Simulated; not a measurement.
# MgO2 (R-3m), symmetry broken, then relaxed

Computed with an electronic-structure code, DFT PBEsol, scalar-relativistic, plane waves, PAW. The runs took a 420 eV cutoff, a Γ-centred 12×12×8 mesh and Gaussian smearing (0.05 eV). No spin polarisation. Energies are free energies at this smearing, counted from the undisturbed cell; pressure is positive in compression.

The starting cell (relaxed at this level; it needn't be the usual structure):

```
CELL_PARAMETERS angstrom
1.58382 -2.74326 0.00000
3.16765 0.00000 0.00000
1.58382 -0.91442 6.91474
ATOMIC_POSITIONS crystal
Mg 0.50000 0.50000 0.50000
Mg 0.00000 0.00000 0.00000
O 0.78543 0.78543 0.64372
O 0.28543 0.28543 0.14372
O 0.71457 0.71457 0.85628
O 0.21457 0.21457 0.35628
```

The atoms are displaced (Å, in the unstrained cell):

| atom | ux | uy | uz |
| --- | --- | --- | --- |
| Mg1 | 0.008 | -0.010 | -0.010 |
| Mg2 | -0.015 | -0.007 | -0.027 |
| O3 | -0.030 | -0.031 | 0.020 |
| O4 | -0.010 | 0.043 | 0.029 |
| O5 | -0.003 | -0.005 | 0.000 |
| O6 | 0.049 | 0.010 | -0.012 |

The cell is strained by (0.0103, 0.0201, -0.0056, -0.0049, -0.0459, 0.0019) (xx, yy, zz, yz, xz, xy; engineering shear). Cell and atoms are then relaxed.

Does the relaxation return to the undisturbed structure?

Yes (up to a choice of domain or origin): same space group and volume, and an energy 0.0 meV/atom from it. The disturbance itself cost 23.3 meV/atom. The final space group reads R-3m (tolerance 0.05 Å) and the volume changes by 0.00 %.

Final structure:

```
Mg O
1.0
     1.58361   -2.74336   -0.00024
     3.16739    0.00010   -0.00045
     1.58271   -0.91439    6.91445
Mg O
2 4
Cartesian
  3.1669 -1.8289 3.4569
  6.3337 -3.6576 6.9138
  4.7506 -2.7434 4.4504
  1.5837 -0.9145 0.9935
  4.7499 -2.7430 5.9202
  1.5831 -0.9143 2.4634
```

The relaxation, step by step (energy from the first step; small jumps at an unchanged geometry come where the plane waves are selected anew for the new cell):

| step | ΔE (meV/atom) | largest force component (eV/Å) | pressure (GPa) |
| --- | --- | --- | --- |
| 1 | 0.0 | 1.694 | -0.30 |
| 2 | -15.4 | 0.865 | -0.97 |
| 3 | -24.0 | 0.124 | 1.19 |
| 4 | -24.3 | 0.032 | -0.14 |
| 5 | -24.4 | 0.000 | 0.00 |
| 6 | -23.3 | 0.002 | -0.19 |
| 7 | -23.4 | 0.000 | -0.01 |
| 8 | -23.3 | 0.000 | -0.01 |

Cost: 3 runs of about 6.1 core-minutes in all, on Intel Xeon 6975P-C (Granite Rapids) (shared hosts).